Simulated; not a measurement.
Below is a relaxed structure of ScRu₂. It was relaxed at this level from a Materials Project cell.

These are results of DFT PBE, scalar-relativistic, plane waves, PAW, not measurements. Cutoff 420 eV, Γ-centred mesh, Gaussian smearing, no spin polarisation.

```yaml
crystal:
  lattice:
    - [5.13148, 0.00000, 0.00000]
    - [-2.56574, 4.44399, 0.00000]
    - [0.00000, 0.00000, 8.62411]
  atoms:
    - { symbol: Sc, position: [0.33333, 0.66667, 0.43207] }
    - { symbol: Sc, position: [0.66667, 0.33333, 0.56793] }
    - { symbol: Sc, position: [0.66667, 0.33333, 0.93207] }
    - { symbol: Sc, position: [0.33333, 0.66667, 0.06793] }
    - { symbol: Ru, position: [0.17199, 0.34399, 0.75000] }
    - { symbol: Ru, position: [0.17199, 0.82801, 0.75000] }
    - { symbol: Ru, position: [0.34399, 0.17199, 0.25000] }
    - { symbol: Ru, position: [0.82801, 0.65601, 0.25000] }
    - { symbol: Ru, position: [0.65601, 0.82801, 0.75000] }
    - { symbol: Ru, position: [0.00000, 0.00000, 0.00000] }
    - { symbol: Ru, position: [0.82801, 0.17199, 0.25000] }
    - { symbol: Ru, position: [0.00000, 0.00000, 0.50000] }
```

The zero of energy is the elements' standard structures at the same level; no fitted shifts are applied.

**Question.** Find its symmetry and describe it.

**Answer.** P6_3/mmc (No. 194), the hexagonal Laves (C14) type. Conventional cell: a = 5.131 Å, c = 8.624 Å. Around Sc lie 12 Ru at 3.01–3.09 Å and 4 Sc at 3.14–3.19 Å; Ru on a site of symmetry mm2 has 2 Ru at 2.48 Å, 4 Ru at 2.64–2.65 Å and 6 Sc at 3.01–3.09 Å; Ru on a site of symmetry -3m is surrounded by 6 Ru at 2.64 Å and 6 Sc at 3.02 Å.

**Question.** How far does it lie from the elements in energy?

**Answer.** −0.37 eV/atom. A negative formation energy is needed for stability but isn't enough: competing phases decide.

**Question.** Is it a metal?

**Answer.** Yes, bands cross the Fermi level on the 12×12×6 mesh.

The last run used a 12×12×6 mesh (in the run's order of axes) for its 12-atom cell and Gaussian smearing of 0.10 eV. A structure relaxed within its symmetry needn't be a true minimum.

Wall times with 12 atoms in the input, where recorded: PBE single point (2 runs), 10 to 52 s each; PBE cell relaxation, 7.2 min. They ran on one thread of Intel Xeon Platinum 8488C (Sapphire Rapids). Launch command: `dft run input.yaml --threads 1 --pin off --max-ram 2560MiB --backend cpu --events-out ev --progress --plain --runs-dir out`. Each time covers all that its run computed. The hosts were shared, so the times are rough. The program was a development build.
